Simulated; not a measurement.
## A series in volume scale on TePb

All results are calculated. Periodic Kohn-Sham DFT of a crystal at fixed atoms, scaled to volume_scale times the given cell; pressure positive in compression, energy less spherical unpolarised free atoms, largest_vzz the field gradient of largest size among the nuclei.

The cell before it is scaled or strained (space group Pm-3m, No. 221):
```
cell vectors (Å)
   4.0023     0.0000     0.0000
   0.0000     4.0023     0.0000
   0.0000     0.0000     4.0023
atoms (fractions of the cell vectors)
Te  0.50000  0.50000  0.50000
Pb  0.00000  0.00000  0.00000
```

Settings of every row: method frozen-core PAW; functional PBE; relativity scalar; k mesh 10x10x10; filling fermi-dirac; smearing width 0.08 eV; wave cutoff 420 eV; paw set soft_2.

Atom start moment: 0 on all atoms.

Limits: no spin-orbit coupling on heavy atoms; the cell comes from a prototype or a list of computed structures and needn't be the stable phase.

| row | volume scale | V (Å³/atom) | pressure (GPa) |
| --- | --- | --- | --- |
| 1 | 0.9405 | 30.148 | 2.52 |
| 2 | 0.98 | 31.414 | 0.594 |
| 3 | 1 | 32.055 | ? |
| 4 | 1.02 | 32.696 | -0.981 |
| 5 | 1.06 | 33.979 | -2.252 |

Question: what pressure should row 3 give?

Worked fit of pressure. Take u = (V_r/V)^(2/3) − 1 with V_r = 32.055 Å³ an atom, which is twice the finite (Eulerian) strain; such expansions in the strain, on which the Birch-Murnaghan equation of state is built, carry the rest volume and the bulk modulus. The shown rows have u = 0.04174, 0.01356, -0.01311, -0.03811. Least squares give pressure = −0.2361 + 59.146 × u + 164.57 × u² GPa; a straight line predicts inner rows, each left out in turn, worse (root mean square 0.17 against 0.0049 GPa). The rows lie off it by 0.001, -0.002, 0.002, -0.001. The pressure vanishes at u = 0.0039, or V = 31.87 Å³ an atom, and there the bulk modulus at fixed shape and fractions is B = −V dP/dV = (2/3)(1 + u) dP/du = 40.5 GPa. The withheld row has u = 0, so the fit gives −0.2361 + 59.146 × (0) + 164.57 × (0)² = -0.236 GPa.

The calculation gave -0.236 GPa. The fit meets it to the printed digit.

Run times: 5 timed runs behind this (inputs of 2 atoms) took 5.6 to 16 s of wall time each (median 6.2 s), on one thread of Arm Neoverse V2. Launch command: `dft run input.yaml --threads 1 --pin off --max-ram 2048MiB --backend cpu --events-out ev --progress --plain --runs-dir out`. The hosts were shared, so the times are rough. The program was a development build.
